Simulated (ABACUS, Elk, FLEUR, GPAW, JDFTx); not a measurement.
## Equation of state of Pt under PBEsol

```cif
data_structure
_symmetry_space_group_name_H-M 'P 1'
_symmetry_Int_Tables_number 1
_cell_length_a 2.7731
_cell_length_b 2.7731
_cell_length_c 2.7731
_cell_angle_alpha 60.000
_cell_angle_beta 60.000
_cell_angle_gamma 60.000
_cell_volume 15.08
loop_
_atom_site_label
_atom_site_type_symbol
_atom_site_fract_x
_atom_site_fract_y
_atom_site_fract_z
_atom_site_occupancy
Pt1 Pt 0.00000 0.00000 0.00000 1
```

The cell was scaled at fixed shape and fractions and run with JDFTx, PseudoDojo-SR-PBEsol-0.4.1-standard with smoothed tails, cutoff 1143 eV; PBEsol, k mesh 12 × 12 × 12 on the cell of 1 atom, fermi-dirac occupations of 0.05 eV, no spin polarisation, no spin-orbit coupling. Energies are those that the program minimises, any entropy of the smearing included. For a metal such a mesh isn't converged to the digits shown.

```csv
V (Å³/atom),energy over the lowest row (meV/atom)
14.1750,47.75
14.4766,18.73
14.7782,3.36
15.0798,0.00
15.3814,?
15.6830,23.83
15.9846,48.63
```

**Question.** Fit the third-order Birch-Murnaghan form, give V0, B0 and B′, and predict the energy left open.

**Answer.** With y = (V0/V)^(2/3), E = E0 + (9 V0 B0/16) [(y - 1)³ B′ + (y - 1)² (6 - 4y)]. Least squares through the rows shown give V0 = 15.0188 Å³/atom, E0 = -0.22 meV, B0 = 287.2 GPa (1 eV/Å³ = 160.218 GPa) and B′ = 5.29, with a largest miss of 0.01 meV. At V = 15.3814 the form with these constants gives 7.24 meV; the run gave 7.24 meV an atom. Other set-ups at this level, from all their volumes (Å³/atom, GPa): ABACUS, PseudoDojo NC SR 0.4.1 PBEsol standard, plane waves: V0 15.019, B0 287.3; Elk, all-electron APW+lo, large basis: V0 15.048, B0 286; FLEUR, all-electron, FLAPW: V0 15.051, B0 287; GPAW, PAW data sets generated for this functional: V0 15.033, B0 282.9. Measured volume: 15.1 Å³/atom at 300 K (a printed reference work), so the fit lies -0.5 % from it. The runs are for a static lattice.

Wall time of the runs, where recorded: PBEsol equation of state in GPAW, 73 s on one thread of Arm Neoverse V1. Each time covers all that its run computed. The hosts were shared with other jobs.
